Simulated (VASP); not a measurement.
**VSe2: relaxation of cell and atoms with PBE+D3(BJ)**

VSe2, a slab with vacuum:

```xyz
6
Lattice="3.2950 0.0000 0.0000 -1.6475 2.8535 0.0000 0.0000 0.0000 27.2010" Properties=species:S:1:pos:R:3 pbc="T T T"
Se    1.6475    0.9512    9.0216
Se    0.0000    1.9023   12.1836
Se    1.6475    0.9512   15.0174
Se    0.0000    1.9023   18.1794
V     1.6475    2.8535   10.6143
V     3.2950    0.0000   16.5867
```

- Program: VASP 6.6.1
- Task: relaxation of cell and atoms
- Functional: PBE
- Dispersion: D3(BJ)
- Potentials or basis: VASP PAW PBE potentials, release 64 (Se, V_sv)
- Cutoff: 600 eV
- k mesh: 12 × 12 × 1
- Occupations: gaussian, width 0.03 eV
- Spin: collinear spin, ferromagnetic start
- Starting moments: [0.0, 0.0, 0.0, 0.0, 2.0, 2.0] μB
- Further INCAR settings: ALGO = Normal; EDIFF = 1e-07; AMIX = 0.2; BMIX = 0.0001; IBRION = 2; EDIFFG = -0.005; NSW = 90; ISIF = 3

- Relaxed volume: 42.61 Å³/atom
- Relaxed cell: a = 3.294 Å, b = 3.294 Å, c = 27.201 Å, α = 90.00°, β = 90.00°, γ = 120.00°
- Space group after relaxing (to 0.05 Å): P-3m1 (No. 164)
- Energy gained by relaxing: 0.0 meV/atom
- Ionic steps: 2
- Largest force after relaxing: 0.003 eV/Å
- Band gap on the k mesh: none (metal or under the smearing width)
- Net moment: 0.97 μB per cell
- Site moments: Se -0.03; V +0.50 μB
- Valence electrons inside the program's atomic spheres: Se 3.85, 3.87; V 11.52
- Dispersion energy per atom: -0.395 eV

Forces in eV/Å, atoms in the order of the input:
```
Se   0.000  0.000 -0.001
Se   0.000  0.000  0.003
Se   0.000  0.000 -0.003
Se   0.000  0.000  0.001
V    0.000  0.000  0.001
V    0.000  0.000 -0.001
```

Final structure:
```
Se V
1.0
     3.29437    0.00000    0.00000
    -1.64718    2.85301    0.00000
     0.00000    0.00000   27.20100
Se V
4 2
Direct
  0.66667 0.33333 0.33166
  0.33333 0.66667 0.44790
  0.66667 0.33333 0.55210
  0.33333 0.66667 0.66834
  0.00000 0.00000 0.39023
  0.00000 0.00000 0.60977
```

Levels at points of the mesh, in eV from the Fermi level:
Spin up:
```
           k point  band 22  band 23  band 24  band 25  band 26  band 27  band 28  band 29  band 30  band 31
(0.00, 0.00, 0.00)    -0.32    -0.32    -0.32    -0.32     0.29     0.90     0.90     1.04     1.04     3.26
(0.50, 0.00, 0.00)    -2.01    -1.09    -1.06    -0.86    -0.82     0.63     0.63     1.09     1.09     2.81
```
Spin down:
| k point | band 21 | band 22 | band 23 | band 24 | band 25 | band 26 | band 27 | band 28 |
| --- | --- | --- | --- | --- | --- | --- | --- | --- |
| (0.00, 0.00, 0.00) | 0.09 | 0.18 | 0.18 | 0.19 | 0.19 | 0.71 | 0.86 | 0.86 |
| (0.50, 0.00, 0.00) | -2.43 | -1.97 | -1.07 | -0.84 | -0.67 | -0.46 | 1.15 | 1.15 |

Wall time 6.3 min on 4 MPI ranks on AMD EPYC 7R13 Processor (Zen 3) (shared host), peak memory 0.75 GiB a rank.

With open d or f shells a metallic result of PBE can be an artefact of self-interaction; +U or a hybrid may open a gap.
